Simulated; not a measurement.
**Calculated 87Rb NMR of the central transition for RbBaPO4**

Cell: a Materials Project structure (computed, not necessarily an observed phase).

Space group Pnma (No. 62); a = 7.9499, b = 5.8059, c = 10.2622 Å.

```
site  Wyckoff  site symmetry       x       y       z
  Rb       4c            .m.  0.1563  0.7500  0.5843
  Ba       4c            .m.  0.5008  0.2500  0.6917
   P       4c            .m.  0.7703  0.2500  0.0858
 O13       8d              1  0.2910  0.9711  0.8415
 O21       4c            .m.  0.9667  0.2500  0.0815
 O25       4c            .m.  0.8003  0.7500  0.4431
```

One atom of each set is listed.

Level of theory: DFT, PBE, plane waves and PAW, scalar-relativistic, 420 eV cutoff, Γ-centred 3×4×2 k-points, Fermi–Dirac smearing 0.02 eV.

87Rb has I = 3/2 and Q = 133.5 mb (Pyykkö 2018); at 35.2 T its Larmor frequency is ν₀ = 492.1 MHz. Only the quadrupole interaction is simulated: positions count from each site's isotropic chemical shift, and J coupling is left out, as are shift anisotropy and dipolar coupling, which fast spinning averages.

(1) Simulate the second-order pattern (fast magic-angle spinning, Gaussian broadening 0.4 kHz) of site Rb (11 O at 2.94–3.57 Å; also 4 P at 3.39–3.51 Å).

Answers

(1) The calculation gives C_Q = 10.1 MHz and η = 0.42, so ν_Q = 5.05 MHz and the centre of gravity lies at -11.2 ppm (-5.49 kHz).

(offset (kHz), height): (-14.00, 0), (-13.55, 1), (-13.09, 8), (-12.63, 9), (-12.18, 9), (-11.72, 9), (-11.26, 10), (-10.81, 10), (-10.35, 14), (-9.89, 30), (-9.44, 36), (-8.98, 39), (-8.52, 44), (-8.07, 53), (-7.61, 85), (-7.15, 100), (-6.70, 77), (-6.24, 70), (-5.78, 68), (-5.33, 68), (-4.87, 71), (-4.41, 78), (-3.96, 97), (-3.50, 96), (-3.04, 74), (-2.59, 64), (-2.13, 57), (-1.67, 53), (-1.22, 49), (-0.76, 34), (-0.30, 3), (0.15, 0)

Without spin–orbit coupling (the program notes it for Rb) the gradients can shift by some per cent, and by up to a factor of two, as the program warns.

Hardware: 1 thread of Arm Neoverse V1 (aarch64; 8 cores open to the job, memory cap 2.5 GiB, no GPU), a shared host with a load of 0.5 a core. Wall time 97 s, CPU time 97 s, peak memory 1 GiB.
